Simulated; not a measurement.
**TiCo: the effect of fixed moment**

TiCo:

```
Co Ti
1.0
     2.98611    0.00000    0.00000
     0.00000    2.98611    0.00000
     0.00000    0.00000    2.98611
Co Ti
1 1
Cartesian
  1.4931 1.4931 1.4931
  0.0000 0.0000 0.0000
```

The cell comes from a database or a generator and needn't be the stable form of this composition.

Alike in all runs:

* Program: an electronic-structure code
* Task: single point
* Functional: PBE
* Potentials or basis: built-in PAW
* Cutoff: 420 eV (not typed: the program's choice for these potentials)
* k mesh: 8 × 8 × 8
* Occupations: fermi-dirac, width 0.05 eV

| fixed moment | spin | starting moments | energy over the lowest run (meV/atom) | pressure (GPa) |
| --- | --- | --- | --- | --- |
| 0 | collinear spin, program default start | - | 11.8 | -2.5 |
| 0.8 | collinear spin, ferromagnetic start | [0.5333333333, 0.2666666667] μB | 0.0 | 0.1 |
| 1.5 | collinear spin, ferromagnetic start | [1.0, 0.5] μB | 87.9 | 1.8 |
| 2.2 | collinear spin, ferromagnetic start | [1.4666666667, 0.7333333333] μB | ? | ? |
| 3 | collinear spin, ferromagnetic start | [2.0, 1.0] μB | 599.0 | 11.9 |
| 3.8 | collinear spin, ferromagnetic start | [2.5333333333, 1.2666666667] μB | 998.2 | 18.7 |
| 4.5 | collinear spin, ferromagnetic start | [3.0, 1.5] μB | 1430.1 | 25.5 |
| 6 | collinear spin, ferromagnetic start | [4.0, 2.0] μB | 2795.5 | 43.8 |

Question: What does the run with fixed moment 2.2 give?

Answer: Energy over the lowest run 307.3 meV/atom; pressure 6.0 GPa.

Worked out: A parabola through the other rows of the energy over the lowest run, of slope 314 meV/atom per unit of fixed moment there, gives 260.7 meV/atom, against the run's 307.3. A parabola through the other rows of the pressure, of slope 6.12 GPa per unit of fixed moment there, gives 6.2 GPa, against the run's 6.0.

Caveats: the total moment is fixed, so each spin has its own Fermi level; the thresholds are loose for stress; the pressure on the cell as given is tens of GPa (some runs).

Cost: 8 timed runs behind this (PBE single point; inputs of 2 atoms) needed 0.98 to 2.4 s of wall time each (median 2 s), on 2 threads of Arm Neoverse V1. Launch command: `dft run input.yaml --threads 2 --pin off --max-ram 5632MiB --backend cpu --events-out ev --progress --plain --runs-dir out`. The hosts were shared, and the program was a development build.
